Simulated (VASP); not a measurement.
# HgSe (F-43m) in VASP: a series of runs, part 2 of 2

VASP 6.6.1.

**5. Single point, PBE**

The input, INCAR:

```
  PREC = Accurate
  ENCUT = 520
  EDIFF = 1E-6
  ISMEAR = 0
  SIGMA = 0.019000000000000003
  LREAL = False
  LASPH = True
  NELM = 100
  ALGO = Normal
  ISIF = 2
  LWAVE = False
  LCHARG = False
  GGA = PE
```

The input, KPOINTS:

```
Automatic mesh
0
Gamma
  8 8 8
```

The input, POSCAR:

```
HgSe
1.0
    0.0000000000      3.0390000000      3.0390000000
    3.0390000000      0.0000000000      3.0390000000
    3.0390000000      3.0390000000      0.0000000000
Hg Se
1 1
Direct
    0.0000000000      0.0000000000      0.0000000000
    0.7500000000      0.7500000000      0.7500000000
```

Potentials or basis: VASP PAW PBE potentials, release 64 (Hg, Se).

On the command line:

```console
cat potpaw_PBE.64/Hg/POTCAR potpaw_PBE.64/Se/POTCAR > POTCAR
mpirun -np 1 vasp_std > vasp.out
```

It took 7.2 s on 1 thread of Intel Xeon 6975P-C (Granite Rapids), shared host; peak memory 0.18 GiB.

The run converged. Its results:

| Property | Result |
| --- | --- |
| Free energy | -4.0085 eV |
| Pressure | 5.0 GPa |
| Band gap on the k mesh | none (metal or under the smearing width) |

Levels at points of the mesh, in eV from the Fermi level:
```tsv
k point	band 6	band 7	band 8	band 9	band 10	band 11	band 12	band 13
(0.00, 0.00, 0.00)	-6.44	-0.94	-0.01	-0.01	-0.01	5.48	5.48	5.48
(0.50, 0.00, 0.00)	-6.12	-5.54	-0.98	-0.98	1.11	6.25	6.25	7.02
(0.50, 0.50, 0.00)	-6.07	-5.11	-2.32	-2.32	2.78	2.99	8.49	9.85
```

Spin-orbit coupling is left out, which matters for the levels of Hg.

**6. Relaxation of cell and atoms, HSEsol**

POSCAR is that of step 5.

The input, INCAR.step1:

```
PREC = Accurate
ENCUT = 600
EDIFF = 1E-5
ISMEAR = -1
SIGMA = 0.05
LREAL = False
LASPH = True
NELM = 80
ALGO = Normal
LWAVE = True
LCHARG = False
GGA = PE
```

The input, INCAR.step2:

```
PREC = Accurate
ENCUT = 600
EDIFF = 1E-7
ISMEAR = -1
SIGMA = 0.05
LREAL = False
LASPH = True
NELM = 80
ALGO = Normal
ISIF = 3
LWAVE = False
LCHARG = False
GGA = PS
LHFCALC = True
HFSCREEN = 0.2
PRECFOCK = Fast
IBRION = 2
NSW = 60
EDIFFG = -0.01
ISTART = 1
```

The input, KPOINTS:

```
Automatic mesh
0
Gamma
  4 4 4
```

Potentials or basis: VASP PAW PBE potentials, release 64 (Hg, Se).

On the command line:

```console
cat potpaw_PBE.64/Hg/POTCAR potpaw_PBE.64/Se/POTCAR > POTCAR
cp INCAR.step1 INCAR
mpirun -np 1 vasp_std > vasp.out
cp INCAR.step2 INCAR
mpirun -np 1 vasp_std > vasp.out
```

OUTCAR:

```text
PREC = Accurate
   ENCUT = 600
   EDIFF = 1E-7
   ISMEAR = -1
   LREAL = False
   LASPH = True
   NELM = 80
   ISIF = 3
   GGA = PS
   LHFCALC = True
   HFSCREEN = 0.2
   PRECFOCK = Fast
   IBRION = 2
   NSW = 60
   EDIFFG = -0.01
   ISTART = 1

 ion  position               nearest neighbor table
   1  0.000  0.000  0.000-   2 2.63   2 2.63   2 2.63   2 2.63
   2  0.750  0.750  0.750-   1 2.63   1 2.63   1 2.63   1 2.63

  LATTYP: Found a face centered cubic cell.
 ALAT       =     6.0780000000

  Lattice vectors:

 A1 = (   0.0000000000,   3.0390000000,   3.0390000000)
 A2 = (   3.0390000000,   0.0000000000,   3.0390000000)
 A3 = (   3.0390000000,   3.0390000000,   0.0000000000)

Analysis of symmetry for initial positions (statically):
=====================================================================
 Subroutine PRICEL returns:
 Original cell was already a primitive cell.

 Routine SETGRP: Setting up the symmetry group for a
 face centered cubic supercell.

 Subroutine GETGRP returns: Found 24 space group operations
 (whereof 24 operations were pure point group operations)
 out of a pool of 48 trial point group operations.

The static configuration has the point symmetry T_d .

Analysis of symmetry for dynamics (positions and initial velocities):
=====================================================================
 Subroutine PRICEL returns:
 Original cell was already a primitive cell.

 Routine SETGRP: Setting up the symmetry group for a
 face centered cubic supercell.

 Subroutine GETGRP returns: Found 24 space group operations
 (whereof 24 operations were pure point group operations)
 out of a pool of 48 trial point group operations.

The dynamic configuration has the point symmetry T_d .

 Subroutine INISYM returns: Found 24 space group operations
 (whereof 24 operations are pure point group operations),
 and found     1 'primitive' translations

----------------------------------------------------------------------------------------

                                     Primitive cell

[... 98 lines left out ...]
   GGA     = PS    functional components
   LHFCALC =     T    Hartree Fock is set to
   PRECFOCK=fast      Normal, Fast or Accurate (Low or Medium for compatibility)
   ENCUT4O =  -1.0   cutoff for four orbital integrals eV
   NKREDX  =     1    reduce k-point grid by
   NKREDY  =     1    reduce k-point grid by
   NKREDZ  =     1    reduce k-point grid by
   AEXX    =    0.2500 exact exchange contribution
   HFSCREEN=    0.2000 screening length (either q_TF or 0.3 A-1)
   HFSCREENC=   0.2000 screening length for correlation (either q_TF or 0.3 A-1)
   ENCUTFOCK=  -1.0 apply spherical cutoff to Coloumb kernel
   IVDW    =     0    specifies the selected vdW correction
   LEPSILON=     F    determine dielectric tensor
   LRPA    =     F    only Hartree local field effects (RPA)
 conjugate gradient relaxation of ions
 non-spin polarized calculation
  energy-cutoff  :      600.00
  volume of cell :       56.13
 maximum number of plane-waves:      1893
 NGX is ok and might be reduce to    36
  NGX = 20; NGY = 20; NGZ = 20

--------------------------------------- Ionic step        1  -------------------------------------------

 number of electron      17.9999998 magnetization

 Free energy of the ion-electron system (eV)
  ---------------------------------------------------
  ext. energy  EPLUGINS =         0.00000000
  ---------------------------------------------------
  free energy    TOTEN  =        -5.75616245 eV

  energy without entropy =       -5.75316144  energy(sigma->0) =       -5.75466194

------------------------ aborting loop because EDIFF is reached ----------------------------------------

  FORCE on cell =-STRESS in cart. coord.  units (eV):
  Direction    XX          YY          ZZ          XY          YZ          ZX
  --------------------------------------------------------------------------------------
  -------------------------------------------------------------------------------------
  Total        0.4414107      0.4414107      0.4414107      0.0000000      0.0000000     -0.0000000
  in kB       12.5988618     12.5988618     12.5988618      0.0000000      0.0000000     -0.0000000
  external PRESSURE =      12.5988618 kB  Pullay stress =       0.0000000 kB
[... 59 lines left out ...]
--------------------------------------- Ionic step        3  -------------------------------------------

 number of electron      17.9999998 magnetization

 Free energy of the ion-electron system (eV)
  ---------------------------------------------------
  ext. energy  EPLUGINS =         0.00000000
  ---------------------------------------------------
  free energy    TOTEN  =        -5.76089654 eV

  energy without entropy =       -5.75790178  energy(sigma->0) =       -5.75939916

 E-fermi :   0.9675     XC(G=0):  -7.5967

 val. band max:        0.9328066344   @ k =   0.0000   0.0000   0.0000
 cond. band min:       2.7102820751   @ k =   0.2500   0.0000   0.0000
 fundamental gap:      1.7774754407
 Fermi energy:         0.9675282054

 k-point     1 :       0.0000    0.0000    0.0000
  band No.  band energies     occupation
      1     -13.6136      2.00000
      2      -7.1619      2.00000
      3      -7.1619      2.00000
      4      -7.1619      2.00000
      5      -6.4435      2.00000
      6      -6.4435      2.00000
      7       0.6067      1.99853
      8       0.9328      1.33392
      9       0.9328      1.33391
     10       0.9328      1.33390
     11       7.3179      0.00000
     12       7.3179      0.00000
     13       7.3179      0.00000
[... 139 lines left out ...]
  FREE ENERGIE OF THE ION-ELECTRON SYSTEM (eV)
  ---------------------------------------------------
  free  energy   TOTEN  =        -5.7608965432 eV

  energy  without entropy=       -5.7579017804  energy(sigma->0) =       -5.75939916

 reached required accuracy - stopping structural energy minimisation
```

Run time: 7.6 min. Hardware: 1 thread of Intel Xeon 6975P-C (Granite Rapids), shared host; peak memory 0.32 GiB.

What came out:

| Property | Result |
| --- | --- |
| Free energy | -5.7609 eV |
| Relaxed volume | 28.68 Å³/atom |
| Relaxed cell | a = 4.329 Å, b = 4.329 Å, c = 4.329 Å, α = 60.00°, β = 60.00°, γ = 60.00° |
| Space group after relaxing (to 0.05 Å) | F-43m (No. 216) |
| Energy gained by relaxing | 2.4 meV/atom |
| Ionic steps | 3 |
| Pressure after relaxing | 0.0 GPa |
| Band gap on the k mesh | none (metal or under the smearing width) |

Step by step:
```tsv
step	energy change (eV)	largest force (eV/Å)	pressure (GPa)	volume (Å³)
1	0.0000	0.0000	1.26	56.13
2	-0.0037	0.0000	-0.56	57.95
3	-0.0047	0.0000	0.00	57.36
```

Final structure:
```cif
data_structure
_symmetry_space_group_name_H-M 'P 1'
_symmetry_Int_Tables_number 1
_cell_length_a 4.3288
_cell_length_b 4.3288
_cell_length_c 4.3288
_cell_angle_alpha 60.000
_cell_angle_beta 60.000
_cell_angle_gamma 60.000
_cell_volume 57.36
loop_
_atom_site_label
_atom_site_type_symbol
_atom_site_fract_x
_atom_site_fract_y
_atom_site_fract_z
_atom_site_occupancy
Hg1 Hg 0.00000 0.00000 0.00000 1
Se1 Se 0.75000 0.75000 0.75000 1
```

Levels at points of the mesh, in eV from the Fermi level:
| k point | band 7 | band 8 | band 9 | band 10 | band 11 | band 12 |
| --- | --- | --- | --- | --- | --- | --- |
| (0.00, 0.00, 0.00) | -0.36 | -0.03 | -0.03 | -0.03 | 6.35 | 6.35 |
| (0.50, 0.00, 0.00) | -5.84 | -1.07 | -1.07 | 1.84 | 7.11 | 7.11 |
| (0.50, 0.50, 0.00) | -5.48 | -2.47 | -2.47 | 3.56 | 3.63 | 9.37 |

Caveat: the k mesh is coarse (spacing up to 0.45 Å⁻¹), so the values aren't converged, least of all with exact exchange; the PAW data sets were made with another functional, which shifts forces and pressure a little. Zero-point motion and thermal expansion aren't in these numbers.

**7. Overview**

```tsv
task	level	potentials or basis	cell	k mesh	cutoff (eV)	smearing	grid for exact exchange (PRECFOCK)	mesh quality	gap on the mesh (eV)	pressure (GPa)	relaxed volume (Å³/atom)
relaxation of cell and atoms	PW91	VASP PAW PBE potentials, release 64 (Hg, Se)	relaxed	8 × 8 × 8	600	fermi-dirac 0.05 eV	-	not flagged	none	0.0	30.83
relaxation of cell and atoms	AM05	VASP PAW PBE potentials, release 64 (Hg, Se)	relaxed	8 × 8 × 8	600	fermi-dirac 0.05 eV	-	not flagged	none	0.0	29.33
single point	PBE	VASP PAW PBE potentials, release 64 (Hg_sv_GW, Se_GW)	as given	4 × 4 × 4	450	gaussian 0.02 eV	-	coarse	none	4.0	-
single point	PBE	VASP PAW PBE potentials, release 64 (Hg, Se)	as given	8 × 8 × 8	520	gaussian 0.019 eV	-	not flagged	none	5.0	-
relaxation of cell and atoms	HSEsol	VASP PAW PBE potentials, release 64 (Hg, Se)	relaxed	4 × 4 × 4	600	fermi-dirac 0.05 eV	Fast	coarse	none	0.0	28.68
```

Alike in all rows: no spin polarisation.

Caveats: some runs use coarse meshes; the PAW data sets were made with another functional, which shifts forces and pressure a little (some runs).

Total energies depend on the potentials used, so only differences within one code and one set of settings carry meaning.
